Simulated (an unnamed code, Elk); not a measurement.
BiTe: computed DOS

```cif
data_structure
_symmetry_space_group_name_H-M 'Fm-3m'
_symmetry_Int_Tables_number 225
_cell_length_a 6.5066
_cell_length_b 6.5066
_cell_length_c 6.5066
_cell_angle_alpha 90.000
_cell_angle_beta 90.000
_cell_angle_gamma 90.000
_cell_volume 275.47
loop_
_atom_site_label
_atom_site_type_symbol
_atom_site_symmetry_multiplicity
_atom_site_Wyckoff_symbol
_atom_site_fract_x
_atom_site_fract_y
_atom_site_fract_z
_atom_site_occupancy
Bi1 Bi 4 a 0.00000 0.00000 0.00000 1
Te1 Te 4 b 0.50000 0.00000 0.00000 1
```

The runs use the primitive cell with vectors (0.000, 3.253, 3.253), (3.253, 0.000, 3.253), (3.253, 3.253, 0.000) Å, to which the k mesh refers.

The structure is cubic, space group Fm-3m (No. 225). Conventional cell: a = 6.507 Å, b = 6.507 Å, c = 6.507 Å, α = 90.00°, β = 90.00°, γ = 90.00°. Bi (site symmetry m-3m) has 6 Te at 3.25 Å as nearest neighbours. Around Te (site symmetry m-3m) lie 6 Bi at 3.25 Å.

The cell is the one relaxed in the Materials Project (mp-567362), not relaxed further here; entries there can be hypothetical.

No spin–orbit coupling, which matters for the heavy atoms here.

All numbers below come from DFT, PBE, all-electron APW+lo, Dirac cores, scalar-relativistic bands in Elk 11.2.3 with local patches.

Numerical set-up: a Γ-centred 9×9×9 k mesh, Fermi–Dirac smearing of 0.0272 eV, R·Kmax = 8 on the mean sphere radius, lmax = 10, no spin polarisation; the unnamed code's LAPW agrees with Elk's plain run of this crystal in finding no gap (where the two part, Elk's levels and gaps are left out).

States per eV and cell, averaged over 0.4 eV, from -12.8 to 6.6 eV, with energies (bin centres) from the Fermi level; empty bins are left out. The partial columns, the largest 3 alone, are parts inside the muffin-tin spheres by angular momentum, or the part between the spheres (interstitial), summed over atoms of an element.

```tsv
E (eV)	total	interstitial	Te p	Bi p
-12.7	0.52	0.15	0.00	0.00
-12.4	0.75	0.21	0.01	0.01
-12.0	1.15	0.30	0.01	0.01
-11.6	1.71	0.42	0.01	0.02
-11.2	0.89	0.21	0.01	0.01
-10.8	1.19	0.24	0.02	0.01
-10.4	1.49	0.29	0.02	0.01
-10.1	1.06	0.19	0.01	0.01
-9.7	0.64	0.10	0.01	0.01
-9.3	0.37	0.05	0.01	0.00
-8.9	0.22	0.03	0.00	0.00
-8.5	0.10	0.01	0.00	0.00
-8.1	0.01	0.00	0.00	0.00
-5.4	0.14	0.07	0.04	0.03
-5.0	0.56	0.29	0.15	0.11
-4.7	0.90	0.46	0.25	0.17
-4.3	1.20	0.59	0.35	0.23
-3.9	1.75	0.83	0.55	0.33
-3.5	1.95	0.89	0.64	0.36
-3.1	2.01	0.88	0.71	0.35
-2.7	2.07	0.88	0.79	0.32
-2.3	2.19	0.90	0.91	0.26
-2.0	2.24	0.90	0.97	0.19
-1.6	0.57	0.22	0.26	0.04
-0.8	0.01	0.00	0.00	0.00
-0.4	0.51	0.22	0.04	0.21
0.0	1.84	0.74	0.18	0.77
0.4	1.71	0.67	0.21	0.69
0.7	1.37	0.52	0.23	0.52
1.1	1.32	0.49	0.26	0.48
1.5	1.32	0.48	0.29	0.46
1.9	1.48	0.53	0.35	0.50
2.3	1.67	0.62	0.41	0.53
2.7	1.56	0.59	0.41	0.45
3.1	1.34	0.52	0.36	0.37
3.4	1.29	0.54	0.31	0.34
3.8	1.05	0.54	0.18	0.22
4.2	1.09	0.64	0.14	0.17
4.6	1.18	0.75	0.11	0.16
5.0	1.00	0.71	0.04	0.09
5.4	0.82	0.60	0.02	0.05
5.8	0.69	0.51	0.02	0.03
6.1	0.82	0.60	0.02	0.05
6.5	1.22	0.88	0.03	0.08
```

(1) Which of the resolved shells contributes most within 0.3 eV of the Fermi level?

## Answers

(1) Bi p, with 41 % of all states there; Te p follows with 10 %.

Wall times with 2 atoms in the input: unnamed code, 9.4 s, on one thread (processor not recorded). The unnamed code was a development build.
